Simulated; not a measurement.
# A series in volume per atom on TiRu

All results are calculated. Periodic Kohn-Sham DFT of a crystal at fixed atoms; pressure and stress are positive in compression; the energy is the free energy less that of spherical unpolarised free atoms; site moments are those in the method's own spheres, positive along +z.

Cell of the first row (space group Pm-3m, No. 221):
```
cell vectors (Å)
   3.0044     0.0000     0.0000
   0.0000     3.0044     0.0000
   0.0000     0.0000     3.0044
atoms (fractions of the cell vectors)
Ti  0.50000  0.50000  0.50000
Ru  0.00000  0.00000  0.00000
```

Settings of every row: method all-electron LAPW; functional PBEsol; relativity scalar; k mesh 12x12x12; filling fermi-dirac; smearing width 0.05 eV; basis error target 0.5 meV/atom; nucleus gaussian.

Atom start moment: 0 on all atoms.

| row | volume per atom (Å³) | energy less free atoms (eV/atom) | pressure (GPa) |
| --- | --- | --- | --- |
| 1 | 13.559 | -9.4343 | 10.519 |
| 2 | 13.848 | -9.4482 | 4.931 |
| 3 | 14.136 | -9.4524 | -0.096 |
| 4 | 14.281 | -9.4513 | -2.417 |
| 5 | 14.425 | -9.4481 | -4.617 |
| 6 | 14.569 | ? | ? |
| 7 | 14.713 | -9.4361 | -8.679 |
| 8 | 15.002 | -9.4171 | -12.325 |
| 9 | 15.29 | -9.3919 | -15.593 |

Question: what energy less free atoms and pressure should row 6 give?

Worked fit of energy less free atoms. Take u = (V_r/V)^(2/3) − 1 with V_r = 14.353 Å³ an atom, which is twice the finite (Eulerian) strain; such expansions in the strain, on which the Birch-Murnaghan equation of state is built, carry the rest volume and the bulk modulus. The shown rows have u = 0.03867, 0.02417, 0.01021, 0.00336, -0.00333, -0.01638, -0.02905, -0.04128. Least squares give energy less free atoms = −9.44994 − 0.4722 × u + 22.643 × u² eV/atom; a straight line predicts inner rows, each left out in turn, worse (root mean square 0.012 against 4.8e-05 eV/atom). The rows lie off it by 0.0000, -0.0001, 0.0000, 0.0000, 0.0000, 0.0000, 0.0000, 0.0000. Its lowest point lies at u = 0.0104, or V = 14.13 Å³ an atom, and the curvature there gives the bulk modulus at fixed shape and fractions, B = (4/9)(1 + u)² E″(u)/V = 233 GPa. The withheld row has u = -0.00991, so the fit gives −9.44994 − 0.4722 × (-0.00991) + 22.643 × (-0.00991)² = -9.4430 eV/atom.

The calculation gave -9.443 eV/atom. The fit meets it to the printed digit.

Worked fit of pressure. Take u = (V_r/V)^(2/3) − 1 with V_r = 14.353 Å³ an atom, which is twice the finite (Eulerian) strain; such expansions in the strain, on which the Birch-Murnaghan equation of state is built, carry the rest volume and the bulk modulus. The shown rows have u = 0.03867, 0.02417, 0.01021, 0.00336, -0.00333, -0.01638, -0.02905, -0.04128. Least squares give pressure = −3.5349 + 328.796 × u + 892.71 × u² GPa; a straight line predicts inner rows, each left out in turn, worse (root mean square 0.46 against 0.008 GPa). The rows lie off it by 0.004, -0.003, -0.011, 0.003, 0.003, 0.002, 0.008, -0.007 (root mean square 0.0059 GPa). The pressure vanishes at u = 0.0105, or V = 14.13 Å³ an atom, and there the bulk modulus at fixed shape and fractions is B = −V dP/dV = (2/3)(1 + u) dP/du = 234 GPa. The withheld row has u = -0.00991, so the fit gives −3.5349 + 328.796 × (-0.00991) + 892.71 × (-0.00991)² = -6.706 GPa.

The calculation gave -6.702 GPa. The fit lies 0.004 GPa (0.015 % of the column's range) below it; its largest miss of a shown row is 0.011 GPa.

Timing: 9 timed runs behind this (inputs of 2 atoms) took 27 to 34 s of wall time each (median 32 s), on one thread of Arm Neoverse V1 or Arm Neoverse V2. Launch command of the longest: `dft run input.yaml --threads 1 --pin off --max-ram 3072MiB --backend cpu --events-out ev --progress --plain --runs-dir out`. The hosts were shared, and the program was a development build.
